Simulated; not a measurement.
# Ni2P, a database entry at a rescaled volume

```xyz
9
Lattice="5.8752 0.0000 0.0000 -2.9376 5.0881 0.0000 0.0000 0.0000 3.3796" Properties=species:S:1:pos:R:3 pbc="T T T"
P    -0.0003    3.3922    0.0000
P     2.9379    1.6959    0.0000
Ni    2.3501    0.0000    1.6898
Ni    1.7626    3.0528    1.6898
Ni   -1.1750    2.0352    1.6898
Ni    4.3476    0.0000    0.0000
Ni    0.7638    1.3229    0.0000
Ni   -2.1738    3.7652    0.0000
P     0.0000    0.0000    1.6898
```

Method: PBE, collinear spin; PAW, plane waves to 420 eV, 5×5×7 Γ-centred mesh, tetrahedron occupations, atoms fixed.

The state carries no moments; the state need not be the lowest.

Task: Give the Bader charges.

Result: Bader charges in e: Ni +0.12 to +0.29, P -0.41. In the mean Ni gives up most and P takes most.

Task: What is the formation energy?

Result: -0.49 eV an atom against the elements' usual phases (free molecules for gases, crystals otherwise, with no correction for O₂ or N₂), so it is bound against them; other compounds may still compete. Relaxing would lower it.

Task: Is the cell too large or too small?

Result: The pressure is -0.5 GPa (compression positive), so with the atoms held at these fractions the cell would first shrink.

Task: What happens at the Fermi level?

Result: It is a metal, with about 5.6 states/eV a cell as the mean within 0.25 eV of the Fermi level, mostly Ni d (68 %) and P p (22 %).

Origin: a database entry at a rescaled volume. Caveats: empty levels are not fully converged; forces and stress under tetrahedra may miss the slope of the energy.

Time and hardware: the run behind this (9 atoms in its input) took 2.2 min on 2 threads (processor not recorded). Command: `dft run input.yaml --threads 2 --pin off --max-ram 5120MiB --backend cpu --events-out ev --progress --plain --runs-dir out`. The program was a development build.
